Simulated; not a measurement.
**Ir: a line through a two-coordinate scan**

How does the energy of Ir (Fm-3m, No. 225; 1 atom in the cell) vary with volume per atom, at c/a of the conventional cell = 0.629?

Method: DFT PBE, scalar-relativistic, plane waves, PAW.

91 further runs of the same task are left out: 91 set aside as unsound or not needed.

**Experimental background.**

Iridium (fcc metal, Fm-3m): electronic spectra and dielectric response

Iridium is a face-centred cubic metal held together largely by a broad, partly filled 5d band that crosses the Fermi level, so its low-energy optical response joins free-carrier and interband parts. Reflectivity of a sputtered polycrystalline film on oxidised silicon at room temperature, analysed by Kramers–Kronig transformation and Drude–Lorentz fitting, gives a bound-charge dielectric constant at zero frequency of 48 ± 10 [3]. This excludes the Drude term and corresponds to the interband part of a calculated response. Because the crystal is cubic, the film gives the same optical information as a single crystal [3]. The interband absorption peaks include those at 1.0, 1.9, 3.1 and 4.2 eV; they are assigned to transitions from occupied to empty 5d bands with the help of a calculated density of states [3].

Valence-band photoemission on iridium powder places the d-band centre at −3.99 eV relative to the Fermi level [4]. The spectrum samples occupied states only, so a centre taken over the whole d band would lie higher.

The empty 5d states appear at the L₃ edge. The fitted white-line maximum of a powder at room temperature is at 11218.1 ± 0.1 eV [1], while the first derivative for a metal foil gives a threshold of 11215.8 eV [2]. The two mark different points of the edge and need not coincide.

For the metallic component of the 4f₇/₂ and 4f₅/₂ core levels, photoemission gives about 61.0 and 64.0 eV in an anodised Ir(Ni) film on glassy carbon [5], and 60.8 and 63.8 eV in a partly oxidised film grown by atomic layer deposition on NiO/Ni/ZrO₂/n-Si [6]. The spin-orbit splitting is 3.0 eV in both.

Sources

[1] "Spin-Orbit Coupling in Iridium-Based 5d Compounds Probed by X-ray Absorption Spectroscopy" (2012, arXiv:1205.6540)
[2] "Iridium Single Atoms to Nanoparticles: Nurturing the Local Synergy with Cobalt‐Oxide Supported Palladium Nanoparticles for Oxygen Reduction Reaction" (2024, doi:10.1002/advs.202404076)
[3] "Dielectric constants of Ir, Ru, Pt, and IrO2: Contributions from bound charges" (2006, arXiv:cond-mat/0607027)
[4] "Sub-10-nm-sized Au@AuxIr1−x metal-core/alloy-shell nanoparticles as highly durable catalysts for acidic water splitting" (2024, doi:10.1093/nsr/nwae056)
[5] "Oxygen Evolution Reaction at IrO2/Ir(Ni) Film Electrodes Prepared by Galvanic Replacement and Anodization: Effect of Precursor Ni Film Thickness" (2019, doi:10.3390/molecules24112095)
[6] "Atomically dispersed iridium catalysts on silicon photoanode for efficient photoelectrochemical water splitting" (2023, doi:10.1038/s41467-023-36335-0)

The runs below aren't set against these values.

### Step 1. The system as given

Symmetry: Fm-3m, No. 225, cubic system. The conventional cell has a = 3.870 Å, b = 3.870 Å, c = 3.870 Å, α = 90.00°, β = 90.00°, γ = 90.00°. Ir (site symmetry m-3m) has 12 Ir at 2.74 Å as nearest neighbours.

Structure file:

```cif
data_structure
_symmetry_space_group_name_H-M 'Fm-3m'
_symmetry_Int_Tables_number 225
_cell_length_a 3.8704
_cell_length_b 3.8704
_cell_length_c 3.8704
_cell_angle_alpha 90.000
_cell_angle_beta 90.000
_cell_angle_gamma 90.000
_cell_volume 57.98
loop_
_atom_site_label
_atom_site_type_symbol
_atom_site_symmetry_multiplicity
_atom_site_Wyckoff_symbol
_atom_site_fract_x
_atom_site_fract_y
_atom_site_fract_z
_atom_site_occupancy
Ir1 Ir 4 a 0.00000 0.00000 0.00000 1
```

It is the result of an earlier relaxation at this level (volume 14.49 Å³/atom; gap on the mesh: none (metal)).

### Step 2. The scan

The energy is mapped over volume and the cell's shape.

The axes are (1) volume per atom: 11 values from 13.335 to 15.654 Å³; (2) c/a of the conventional cell: 13 values from 0.629 to 1.167.

Nothing else is relaxed (symmetry fixes all fractional coordinates). Energies count from the relaxed crystal. Points are written as (first, second).

### Step 3. Grid point (13.335 Å³, 0.629)

Input file input.yaml:

```yaml
crystal:
  lattice:
    - [0.0, 2.1964674419, 1.3820173145]
    - [2.1964674419, 0.0, 1.3820173145]
    - [2.1964674419, 2.1964674419, 0.0]
  atoms:
    - { symbol: Ir, position: [0.0, 0.0, 0.0] }
basis:
  ecutwfc: 420
kpoints:
  mp_grid: { grid: [22, 22, 22] }
hamiltonian:
  xc: pbe
  pseudopotentials: { kind: paw, paw: { folder: soft_1 } }
scf:
  occupations: { method: gaussian, width: 0.15 }
output:
  forces: true
  stress: true
  eigenvalues: true
```

Command:

```bash
$ dft run input.yaml --threads 1 --pin off --max-ram 2048MiB --backend cpu --events-out ev --progress --plain --runs-dir out
```

Log (excerpt; [...] marks lines left out):

```text
Warning: RAYON_NUM_THREADS=1 ignored (pool sized by the plan → 1); use --threads N
[...]
Pseudopotentials: kind: paw
Pseudopotential: Ir, paw, valence charge 17, recommended cutoff 420 eV (normal), <dir>
Functional definition: PBE
[...]
Crystal: 1 atoms, lattice volume = 13.335 Å³
Basis set: ecut = 420 eV, 273 PW (Γ), exchange–correlation on 36×36×48 points (8 copies of the dense FFT grid, shifted against one another)
Bands: 13, of which v1, the nominal top of the filled ones, is band 9 counted from 1 (8 counted from 0)
Symmetry: 16 space group operations
Space group: I4/mmm (ITA 139), of the structure as read, at distance tolerance 2.4e-5 Å
k-points: 834 of 10648
[...]
SCF iter   1: F=—  HF=-11936.227915 eV  |F-HF|=—  |Δ(HF+E_count)|=         —  Δρ=5.26e-2  dr2=1.82e-1  ethr=3.10e-3  ⟨swp⟩=5.0  Hψ=55829  notcnv=0
[...]
SCF iter   6: F=-11936.166207 eV  HF=-11936.166207 eV  |F-HF|=5.06e-9  |Δ(HF+E_count)|=   9.86e-8  Δρ=1.03e-5  dr2=7.26e-9  ethr=5.88e-10  ⟨swp⟩=6.1  Hψ=50357  notcnv=0
[...]
SCF converged after 6 iterations
Free energy (F): -11936.166207 eV
[...]
E sigma→0 (E₀):  -11936.157908 eV
Entropy (-TS):   -0.016600 eV (-16.600 meV/atom)
Fermi energy:    27.411222 eV
[...]
--- Forces (eV/Å), atoms counted from 1 ---
  atom   1  Ir     0.00000000     0.00000000    -0.00000000
[...]
--- Stress (GPa, compression-positive) ---
       60.583303       0.000000       0.000000
        0.000000      60.583303       0.000000
        0.000000       0.000000      21.239431
  P = ⅓ Tr σ = 47.4687 GPa (474.687 kbar)
--- Band table (eV; the first three rows and the last of 834) ---
  k-point 0: bands = ["-65.1949", "-21.6922", "-21.4935", "-21.4935", "16.0195", "22.5715", "24.0149", "24.0149", "25.5231", "27.7555", "42.8669", "42.8669", "45.6682"]
[...]
```

It took 2.7 s on 1 thread of AMD EPYC 9R45 (Zen 5), shared host; peak memory 0.44 GiB.

That is 670 meV/atom from the zero.

### Step 4. The run at (13.567 Å³, 0.629)

input.yaml: that of step 3 with these lines changed.

```diff
@@ -2,5 +2,5 @@
   lattice:
-    - [0.0, 2.1964674419, 1.3820173145]
-    - [2.1964674419, 0.0, 1.3820173145]
-    - [2.1964674419, 2.1964674419, 0.0]
+    - [0.0, 2.209132196, 1.3899859777]
+    - [2.209132196, 0.0, 1.3899859777]
+    - [2.209132196, 2.209132196, 0.0]
   atoms:
```

Command:

```bash
$ dft run input.yaml --threads 1 --pin off --max-ram 2048MiB --backend cpu --events-out ev --progress --plain --runs-dir out
```

Log (excerpt; [...] marks lines left out):

```text
Warning: RAYON_NUM_THREADS=1 ignored (pool sized by the plan → 1); use --threads N
[...]
[... 3 set-up lines as earlier in the session ...]
[...]
Crystal: 1 atoms, lattice volume = 13.567 Å³
Basis set: ecut = 420 eV, 273 PW (Γ), exchange–correlation on 36×36×48 points (8 copies of the dense FFT grid, shifted against one another)
Bands: 13, of which v1, the nominal top of the filled ones, is band 9 counted from 1 (8 counted from 0)
[... 2 set-up lines as earlier in the session ...]
k-points: 834 of 10648
[...]
SCF iter   1: F=—  HF=-11936.290826 eV  |F-HF|=—  |Δ(HF+E_count)|=         —  Δρ=5.23e-2  dr2=1.86e-1  ethr=3.10e-3  ⟨swp⟩=5.0  Hψ=55692  notcnv=0
[...]
SCF iter   6: F=-11936.228364 eV  HF=-11936.228364 eV  |F-HF|=4.69e-9  |Δ(HF+E_count)|=   1.13e-7  Δρ=1.03e-5  dr2=6.81e-9  ethr=5.88e-10  ⟨swp⟩=6.1  Hψ=50475  notcnv=0
[...]
SCF converged after 6 iterations
Free energy (F): -11936.228364 eV
[...]
E sigma→0 (E₀):  -11936.219807 eV
Entropy (-TS):   -0.017114 eV (-17.114 meV/atom)
Fermi energy:    26.835786 eV
[...]
--- Forces (eV/Å), atoms counted from 1 ---
  atom   1  Ir     0.00000000    -0.00000000     0.00000000
[...]
--- Stress (GPa, compression-positive) ---
       51.276876       0.000000       0.000000
        0.000000      51.276876       0.000000
        0.000000       0.000000      13.005096
  P = ⅓ Tr σ = 38.5196 GPa (385.196 kbar)
--- Band table (eV; the first three rows and the last of 834) ---
  k-point 0: bands = ["-65.7272", "-22.2451", "-22.0462", "-22.0462", "15.6207", "22.1178", "23.5239", "23.5239", "25.0006", "27.1746", "42.3161", "42.3161", "45.0878"]
[...]
```

Wall time 2.9 s (1 thread of AMD EPYC 9R45 (Zen 5), shared host); peak memory 0.45 GiB.

That is 608 meV/atom from the zero.

### Step 5. Grid point (13.799 Å³, 0.629)

input.yaml: that of step 4 with these lines changed.

```diff
@@ -2,5 +2,5 @@
   lattice:
-    - [0.0, 2.209132196, 1.3899859777]
-    - [2.209132196, 0.0, 1.3899859777]
-    - [2.209132196, 2.209132196, 0.0]
+    - [0.0, 2.2216533797, 1.3978643065]
+    - [2.2216533797, 0.0, 1.3978643065]
+    - [2.2216533797, 2.2216533797, 0.0]
   atoms:
```

Command:

```bash
$ dft run input.yaml --threads 1 --pin off --max-ram 2048MiB --backend cpu --events-out ev --progress --plain --runs-dir out
```

Log (excerpt; [...] marks lines left out):

```text
[...]
SCF converged after 6 iterations
Free energy (F): -11936.278150 eV
[...]
E sigma→0 (E₀):  -11936.269335 eV
Entropy (-TS):   -0.017630 eV (-17.630 meV/atom)
Fermi energy:    26.279180 eV
[...]
--- Forces (eV/Å), atoms counted from 1 ---
  atom   1  Ir     0.00000000     0.00000000    -0.00000000
[...]
--- Stress (GPa, compression-positive) ---
       42.773866       0.000000       0.000000
        0.000000      42.773866       0.000000
        0.000000       0.000000       5.555422
  P = ⅓ Tr σ = 30.3677 GPa (303.677 kbar)
--- Band table (eV; the first three rows and the last of 834) ---
  k-point 0: bands = ["-66.2425", "-22.7794", "-22.5806", "-22.5806", "15.2365", "21.6781", "23.0485", "23.0485", "24.4945", "26.6124", "41.7811", "41.7811", "44.5241"]
[...]
```

Run time: 2.8 s. Hardware: 1 thread of AMD EPYC 9R45 (Zen 5), shared host; peak memory 0.45 GiB.

On the map this point reads 558 meV/atom.

### Step 6. Changed: n_extra_bands 1, ecutwfc left out

input.yaml: that of step 5 with these lines changed.

```diff
@@ -7,4 +7,2 @@
     - { symbol: Ir, position: [0.0, 0.0, 0.0] }
-basis:
-  ecutwfc: 420
 kpoints:
@@ -16,5 +14,6 @@
   occupations: { method: gaussian, width: 0.15 }
+  n_extra_bands: 1
 output:
   forces: true
+  eigenvalues: true
   stress: true
-  eigenvalues: true
```

Command:

```bash
$ dft run input.yaml --threads 1 --pin off --max-ram 2048MiB --backend cpu --events-out ev --progress --plain --runs-dir out
```

Log (excerpt; [...] marks lines left out):

```text
Warning: RAYON_NUM_THREADS=1 ignored (pool sized by the plan → 1); use --threads N
scf.n_extra_bands = 1 over 9 filled bands (N_el = 17.0): the run solves 10 bands
[...]
[... 3 set-up lines as earlier in the session ...]
[...]
Crystal: 1 atoms, lattice volume = 13.799 Å³
Basis set: ecut = 420 eV, 273 PW (Γ), exchange–correlation on 36×36×48 points (8 copies of the dense FFT grid, shifted against one another)
Bands: 10, of which v1, the nominal top of the filled ones, is band 9 counted from 1 (8 counted from 0)
[... 2 set-up lines as earlier in the session ...]
k-points: 834 of 10648
[...]
SCF iter   1: F=—  HF=-11936.340908 eV  |F-HF|=—  |Δ(HF+E_count)|=         —  Δρ=5.23e-2  dr2=1.93e-1  ethr=3.10e-3  ⟨swp⟩=5.0  Hψ=44074  notcnv=0
[...]
SCF iter   6: F=-11936.278150 eV  HF=-11936.278150 eV  |F-HF|=7.95e-9  |Δ(HF+E_count)|=   1.30e-7  Δρ=1.21e-5  dr2=1.06e-8  ethr=5.88e-10  ⟨swp⟩=4.9  Hψ=41003  notcnv=0
[...]
SCF converged after 6 iterations
Free energy (F): -11936.278150 eV
[...]
E sigma→0 (E₀):  -11936.269335 eV
Entropy (-TS):   -0.017630 eV (-17.630 meV/atom)
Fermi energy:    26.279159 eV
[...]
--- Forces (eV/Å), atoms counted from 1 ---
  atom   1  Ir     0.00000000     0.00000000    -0.00000000
[...]
--- Stress (GPa, compression-positive) ---
       42.773816       0.000000       0.000000
        0.000000      42.773816       0.000000
        0.000000       0.000000       5.555372
  P = ⅓ Tr σ = 30.3677 GPa (303.677 kbar)
--- Band table (eV; the first three rows and the last of 834) ---
  k-point 0: bands = ["-66.2425", "-22.7794", "-22.5806", "-22.5806", "15.2365", "21.6781", "23.0484", "23.0484", "24.4945", "26.6123"]
[...]
```

Wall time 3.1 s (1 thread of AMD EPYC 9R45 (Zen 5), shared host); peak memory 0.43 GiB.

```csv
run,ending,energy change,pressure (GPa),gap (eV),force (eV/Å),cycles,time
step 5,converged,0,30.4,0.00,0.00,6,2.8 s
variant,converged,0.0 meV/atom,30.4,0.00,0.00,6,3.1 s
```

Energy and cycle count are those of the reference, so the change (band count) left the result and the number of cycles as they were.

### Step 7. The run at (14.030 Å³, 0.629)

input.yaml: that of step 5 with these lines changed.

```diff
@@ -2,5 +2,5 @@
   lattice:
-    - [0.0, 2.2216533797, 1.3978643065]
-    - [2.2216533797, 0.0, 1.3978643065]
-    - [2.2216533797, 2.2216533797, 0.0]
+    - [0.0, 2.2339819191, 1.4056214235]
+    - [2.2339819191, 0.0, 1.4056214235]
+    - [2.2339819191, 2.2339819191, 0.0]
   atoms:
```

Command:

```bash
$ dft run input.yaml --threads 1 --pin off --max-ram 2048MiB --backend cpu --events-out ev --progress --plain --runs-dir out
```

Log (excerpt; [...] marks lines left out):

```text
[...]
SCF converged after 6 iterations
Free energy (F): -11936.316521 eV
[...]
E sigma→0 (E₀):  -11936.307448 eV
Entropy (-TS):   -0.018145 eV (-18.145 meV/atom)
Fermi energy:    25.742775 eV
[...]
--- Forces (eV/Å), atoms counted from 1 ---
  atom   1  Ir     0.00000000     0.00000000     0.00000000
[...]
--- Stress (GPa, compression-positive) ---
       35.036254       0.000000       0.000000
        0.000000      35.036254       0.000000
        0.000000       0.000000      -1.153981
  P = ⅓ Tr σ = 22.9728 GPa (229.728 kbar)
--- Band table (eV; the first three rows and the last of 834) ---
  k-point 0: bands = ["-66.7395", "-23.2938", "-23.0952", "-23.0952", "14.8677", "21.2537", "22.5897", "22.5897", "24.0062", "26.0703", "41.2633", "41.2633", "43.9786"]
[...]
```

Run time: 2.8 s. Hardware: 1 thread of AMD EPYC 9R45 (Zen 5), shared host; peak memory 0.45 GiB.

That is 519 meV/atom from the zero.

### Step 8. Grid point (14.262 Å³, 0.629)

input.yaml: that of step 7 with these lines changed.

```diff
@@ -2,5 +2,5 @@
   lattice:
-    - [0.0, 2.2339819191, 1.4056214235]
-    - [2.2339819191, 0.0, 1.4056214235]
-    - [2.2339819191, 2.2339819191, 0.0]
+    - [0.0, 2.2462283668, 1.4133268884]
+    - [2.2462283668, 0.0, 1.4133268884]
+    - [2.2462283668, 2.2462283668, 0.0]
   atoms:
```

Command:

```bash
$ dft run input.yaml --threads 1 --pin off --max-ram 2048MiB --backend cpu --events-out ev --progress --plain --runs-dir out
```

Log (excerpt; [...] marks lines left out):

```text
Warning: RAYON_NUM_THREADS=1 ignored (pool sized by the plan → 1); use --threads N
[...]
[... 3 set-up lines as earlier in the session ...]
[...]
Crystal: 1 atoms, lattice volume = 14.262 Å³
Basis set: ecut = 420 eV, 273 PW (Γ), exchange–correlation on 36×36×48 points (8 copies of the dense FFT grid, shifted against one another)
Bands: 13, of which v1, the nominal top of the filled ones, is band 9 counted from 1 (8 counted from 0)
[... 2 set-up lines as earlier in the session ...]
k-points: 834 of 10648
[...]
SCF iter   1: F=—  HF=-11936.408392 eV  |F-HF|=—  |Δ(HF+E_count)|=         —  Δρ=5.15e-2  dr2=1.96e-1  ethr=3.10e-3  ⟨swp⟩=5.0  Hψ=55222  notcnv=0
[...]
SCF iter   6: F=-11936.344813 eV  HF=-11936.344813 eV  |F-HF|=6.54e-9  |Δ(HF+E_count)|=   1.46e-8  Δρ=1.42e-5  dr2=1.70e-8  ethr=5.88e-10  ⟨swp⟩=6.0  Hψ=50521  notcnv=0
[...]
SCF converged after 6 iterations
Free energy (F): -11936.344813 eV
[...]
E sigma→0 (E₀):  -11936.335482 eV
Entropy (-TS):   -0.018663 eV (-18.663 meV/atom)
Fermi energy:    25.221153 eV
[...]
--- Forces (eV/Å), atoms counted from 1 ---
  atom   1  Ir     0.00000000     0.00000000     0.00000000
[...]
--- Stress (GPa, compression-positive) ---
       27.933449       0.000000       0.000000
        0.000000      27.933449       0.000000
        0.000000       0.000000      -7.246426
  P = ⅓ Tr σ = 16.2068 GPa (162.068 kbar)
--- Band table (eV; the first three rows and the last of 834) ---
  k-point 0: bands = ["-67.2232", "-23.7937", "-23.5953", "-23.5953", "14.5103", "20.8402", "22.1430", "22.1430", "23.5308", "25.5430", "40.7576", "40.7576", "43.4460"]
[...]
```

It took 3 s on 1 thread of AMD EPYC 9R45 (Zen 5), shared host; peak memory 0.46 GiB.

Energy on the map's scale: 491 meV/atom.

### Step 9. Grid point (14.494 Å³, 0.629)

input.yaml: that of step 8 with these lines changed.

```diff
@@ -2,5 +2,5 @@
   lattice:
-    - [0.0, 2.2462283668, 1.4133268884]
-    - [2.2462283668, 0.0, 1.4133268884]
-    - [2.2462283668, 2.2462283668, 0.0]
+    - [0.0, 2.258354708, 1.4209567823]
+    - [2.258354708, 0.0, 1.4209567823]
+    - [2.258354708, 2.258354708, 0.0]
   atoms:
```

Command:

```bash
$ dft run input.yaml --threads 1 --pin off --max-ram 2048MiB --backend cpu --events-out ev --progress --plain --runs-dir out
```

Log (excerpt; [...] marks lines left out):

```text
Warning: RAYON_NUM_THREADS=1 ignored (pool sized by the plan → 1); use --threads N
[...]
[... 3 set-up lines as earlier in the session ...]
[...]
Crystal: 1 atoms, lattice volume = 14.494 Å³
Basis set: ecut = 420 eV, 297 PW (Γ), exchange–correlation on 36×36×48 points (8 copies of the dense FFT grid, shifted against one another)
Bands: 13, of which v1, the nominal top of the filled ones, is band 9 counted from 1 (8 counted from 0)
[... 2 set-up lines as earlier in the session ...]
k-points: 834 of 10648
[...]
SCF iter   1: F=—  HF=-11936.427411 eV  |F-HF|=—  |Δ(HF+E_count)|=         —  Δρ=5.11e-2  dr2=1.99e-1  ethr=3.10e-3  ⟨swp⟩=5.0  Hψ=55346  notcnv=0
[...]
SCF iter   6: F=-11936.363766 eV  HF=-11936.363766 eV  |F-HF|=7.14e-9  |Δ(HF+E_count)|=   2.30e-8  Δρ=1.48e-5  dr2=1.84e-8  ethr=5.88e-10  ⟨swp⟩=6.0  Hψ=50505  notcnv=0
[...]
SCF converged after 6 iterations
Free energy (F): -11936.363766 eV
[...]
E sigma→0 (E₀):  -11936.354176 eV
Entropy (-TS):   -0.019180 eV (-19.180 meV/atom)
Fermi energy:    24.715391 eV
[...]
--- Forces (eV/Å), atoms counted from 1 ---
  atom   1  Ir     0.00000000     0.00000000    -0.00000000
[...]
--- Stress (GPa, compression-positive) ---
       21.436575       0.000000       0.000000
        0.000000      21.436575      -0.000000
        0.000000       0.000000     -12.755267
  P = ⅓ Tr σ = 10.0393 GPa (100.393 kbar)
--- Band table (eV; the first three rows and the last of 834) ---
  k-point 0: bands = ["-67.6924", "-24.2779", "-24.0799", "-24.0799", "14.1650", "20.4386", "21.7094", "21.7094", "23.0692", "25.0313", "40.2650", "40.2650", "42.9272"]
[...]
```

Run time: 3.1 s. Hardware: 1 thread of AMD EPYC 9R45 (Zen 5), shared host; peak memory 0.46 GiB.

On the map this point reads 472 meV/atom.

[end of part 1 of 2]
